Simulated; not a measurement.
## Sr2BIN2: field gradients at two levels of theory

Cell: a COD entry, ions relaxed with PBE at fixed cell.

```cif
data_Sr2BIN2
_symmetry_space_group_name_H-M 'P2_1/m'
_symmetry_Int_Tables_number 11
_cell_length_a 10.2840
_cell_length_b 4.2240
_cell_length_c 13.2460
_cell_angle_alpha 90.000
_cell_angle_beta 90.870
_cell_angle_gamma 90.000
loop_
_atom_site_label
_atom_site_type_symbol
_atom_site_symmetry_multiplicity
_atom_site_Wyckoff_symbol
_atom_site_fract_x
_atom_site_fract_y
_atom_site_fract_z
Sr1 Sr 2 e 0.6037 0.2500 0.8260
Sr3 Sr 2 e 0.0765 0.2500 0.9035
Sr5 Sr 2 e 0.1947 0.2500 0.3848
Sr7 Sr 2 e 0.6499 0.2500 0.3690
B9 B 2 e 0.5826 0.2500 0.6041
B11 B 2 e 0.1612 0.2500 0.1475
I13 I 2 e 0.6525 0.2500 0.0950
I15 I 2 e 0.0780 0.2500 0.6418
N17 N 2 e 0.6959 0.2500 0.5542
N19 N 2 e 0.2702 0.2500 0.2058
N21 N 2 e 0.4755 0.2500 0.6613
N23 N 2 e 0.0520 0.2500 0.0906
```

One atom of each set is listed.

First run. All values are calculated (DFT, PBE, plane waves and PAW, scalar-relativistic, 420 eV cutoff, Γ-centred 3×7×2 k-points, Fermi–Dirac smearing 0.02 eV), not measured.

```
site  V_zz (10²¹ V/m²)     η
 Sr1             -6.24  0.99
 Sr3             -6.74  0.92
 Sr5              7.14  0.71
 Sr7              9.63  0.40
  B9             -3.34  0.01
 B11             -3.40  0.01
 I13             -6.55  0.19
 I15             -5.53  0.87
 N17             -0.65  0.59
 N19             -0.54  0.31
 N21             -0.70  0.22
 N23             -0.74  0.41
```

Second run. The same atoms and settings, except that the functional is r2SCAN and the cutoff is 500 eV.

Question: Given the first result, estimate the second.

Answer: 

```csv
site,V_zz,η,change of V_zz
Sr1,-6.35,0.99,-0.11
Sr3,-6.78,0.92,-0.04
Sr5,7.25,0.72,+0.11
Sr7,9.75,0.41,+0.12
B9,-3.50,0.01,-0.16
B11,-3.56,0.00,-0.16
I13,-6.77,0.17,-0.22
I15,-5.79,0.72,-0.26
N17,-0.55,0.78,+0.10
N19,-0.41,0.38,+0.13
N21,-0.65,0.18,+0.05
N23,-0.69,0.54,+0.05
```

The largest change of V_zz is on I15, from -5.53 to -5.79. In per cent, |V_zz| changes by +1 to +2 on Sr, +5 on B, +3 to +5 on I, -23 to -6 on N (all sites that start above 0.5). Where |V_zz| stays above 0.1, η moves most on N17, from 0.59 to 0.78.

Without spin–orbit coupling the gradients at and beside I can be off by some per cent, at some sites by more.
For the second run: The largest force is 0.4 eV/Å, so the atoms aren't at the calculated equilibrium and relaxing them would move these values. With these PAW files V_zz is typically within 2 to 3 % of all-electron values, but misses above 10 % occur on I.

Time and hardware: of two timed runs behind this (inputs of 24 atoms), the shorter needed 3.8 min of wall time and the longer 5.5 min, on one thread of Arm Neoverse V2. Launch command: `dft run input.yaml --threads 1 --pin off --max-ram 3072MiB --backend cpu --events-out ev --progress --plain --runs-dir out`. The hosts were shared, so the times are rough. The program was a development build.
